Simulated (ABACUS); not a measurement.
**TiAs under changes of volume**

One of the cells (17.663 Å³/atom); the others are scaled copies at fixed shape and fractional positions:

```
As Ti
1.0
     3.68019    0.00000    0.00000
    -1.84009    3.18714    0.00000
     0.00000    0.00000    6.02367
As Ti
2 2
Direct
  0.33333 0.66667 0.25000
  0.66667 0.33333 0.75000
  0.00000 0.00000 0.00000
  0.00000 0.00000 0.50000
```

The cell is a database's computed one.

| Item | Value |
| --- | --- |
| Program | ABACUS 3.10.1 |
| Functional | PBEsol |
| Potentials or basis | PseudoDojo NC SR 0.4.1 PBEsol standard |
| Cutoff | 1143 eV |
| Density cutoff | 4572 eV |
| Basis | plane waves |
| k mesh | 8 × 8 × 5 |
| Occupations | fermi-dirac, width 0.05 eV |
| Spin | no spin polarisation |

| volume (Å³/atom) | energy over the lowest point (meV/atom) | pressure (GPa) |
| --- | --- | --- |
| 16.603 | 7.19 | 4.6 |
| 16.957 | 0.46 | 1.6 |
| 17.310 | 0.00 | -1.1 |
| 17.663 | 5.17 | -3.5 |
| 18.017 | 15.38 | -5.7 |
| 18.370 | 30.13 | -7.6 |
| 18.723 | ? | ? |

What does the run at 18.723 Å³/atom give?

Energy over the lowest point 48.93 meV/atom; pressure -9.4 GPa.

Worked out: A Birch-Murnaghan fit of order 3 (a polynomial in V^(-2/3)) to the other rows has its minimum at 17.16 Å³/atom with B0 = V·E''(V) = 129 GPa and B' = 4.2 at fixed shape and positions, which overstates the stiffness. It gives 48.94 meV/atom at 18.723 Å³/atom, against the run's 48.93, and -dE/dV = -9.4 GPa, against -9.4.

Energies are extrapolated to zero smearing.

Caveats: there are fewer bands than atomic start orbitals, so a level may be missed at k points of high symmetry.

Timing: 7 timed runs behind this (PBEsol equation of state; inputs of 4 atoms) took 21 to 24 s of wall time each (median 24 s), on 4 MPI ranks of Intel Xeon 6975P-C (Granite Rapids). Launch command: `OMP_NUM_THREADS=1 mpirun -np 4 abacus > log`. The hosts were shared with other jobs.
